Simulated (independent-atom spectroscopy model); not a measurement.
## Microprobe k-ratios of Na₂MgPb

Material: Na₂MgPb, density 4.007 g/cm³ (from a cell in the Crystallography Open Database). Simulated microprobe data: single-scattering Monte Carlo (8000 tracks, Dirac elastic cross sections, Joy-Luo stopping), k-ratios against notional pure-element standards, absorption on the way out, no fluorescence or Coster-Kronig feeding. H to Be give no line.

Beam 10 keV at normal incidence, take-off angle 40°.

| line | mass share (%) | k-ratio | k / mass fraction | escaping fraction | mean depth (nm) |
| --- | --- | --- | --- | --- | --- |
| Na Kα | 16.6 | 0.144 | 0.87 | 0.60 | 250 |
| Mg Kα | 8.8 | 0.0815 | 0.93 | 0.64 | 240 |
| Pb Mα | 74.7 | 0.637 | 0.85 | 0.88 | 220 |

Run: 0.38 s of CPU time on 1 thread of Intel(R) Xeon(R) Processor @ 2.60GHz (shared host), peak memory 0.87 GiB. The time includes the standards where they had not yet been cached.
